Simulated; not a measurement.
ThS: one input, then a changed one

The cell is COD entry 9008744, as deposited and not checked against the literature; nothing was relaxed.

First run: DFT, PBE, all-electron LAPW, scalar-relativistic.

Command: `dft run input.yaml --threads 1 --pin off --max-ram 2048MiB --backend cpu --events-out ev --progress --plain --runs-dir out` The run took 6.9 s on 1 thread of AMD EPYC 9R45 96-Core Processor (Zen 5) (shared host), peak memory 0.31 GiB.

```yaml
crystal:
  lattice:
    - [0.0, 2.841, 2.841]
    - [2.841, 0.0, 2.841]
    - [2.841, 2.841, 0.0]
  atoms:
    - { symbol: Th, position: [0.0, 0.0, 0.0] }
    - { symbol: S, position: [0.5, 0.5, 0.5] }
kpoints:
  mp_grid: { grid: [7, 7, 7] }
  band_path:
    path:
      - [0.0, 0.0, 0.0]
      - [0.5, 0.0, 0.5]
      - [0.625, 0.25, 0.625]
      - [0.375, 0.375, 0.75]
      - [0.0, 0.0, 0.0]
      - [0.5, 0.5, 0.5]
      - [0.5, 0.25, 0.75]
      - [0.5, 0.0, 0.5]
    npoints: 14
scf:
  occupations: { method: fermi_dirac, width: 0.03 }
hamiltonian:
  xc: pbe
  pseudopotentials: { kind: all_electron, lapw: { basis_error: 0.001 } }
output:
  forces: true
  stress: true
  eigenvalues: true
  fatbands: true
  populations: true
  dos: { projected: true, de: 0.2, e_range: [-14, 8] }
```

Result: converged; pressure 2.11 GPa; no gap on the k mesh; 7 SCF iterations.

Spin–orbit coupling is left out, though it moves levels of the heavy atoms by tenths of an eV or more.

The input is then changed:

```diff
@@ -23,5 +23,5 @@
   occupations: { method: fermi_dirac, width: 0.03 }
 hamiltonian:
-  xc: pbe
+  xc: r2scan
   pseudopotentials: { kind: all_electron, lapw: { basis_error: 0.001 } }
 output:
@@ -29,6 +29,7 @@
   stress: true
   eigenvalues: true
-  fatbands: true
   populations: true
-  dos: { projected: true, de: 0.2, e_range: [-14, 8] }
+basis:
+  xc_grid: 2
+accuracy: medium
```

**Question.** What does the second run give?

**Answer.** It converged; pressure 2.64 GPa; no gap on the k mesh; 8 SCF iterations.
